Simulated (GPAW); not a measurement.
Crystal: ZnPt.

```
Pt Zn
1.0
     2.86400    0.00000    0.00000
     0.00000    2.86400    0.00000
     0.00000    0.00000    3.51000
Pt Zn
1 1
Direct
  0.00000 0.00000 0.00000
  0.50000 0.50000 0.50000
```

Base run:

- Program: GPAW 26.7.0
- Functional: BLYP
- Potentials or basis: PAW data sets generated in the run's folder for this functional
- Cutoff: 600 eV
- Basis: pw
- k mesh: 9 × 9 × 8
- Occupations: fermi-dirac, width 0.05 eV
- Spin: no spin polarisation

Its results: pressure 12.1 GPa.

Task: The run is repeated on the same cell with these changes: functional from BLYP to PBEsol. What comes out?

Result: Pressure -5.9 GPa.

PBEsol binds more tightly than BLYP, so the same cell stands under less pressure.

Wall times with 2 atoms in the input: BLYP band structure, 46 s; PBEsol band structure, 48 s. They ran on one thread of Arm Neoverse V2. Each time covers all that its run computed. The hosts were shared with other jobs, which can slow a run.
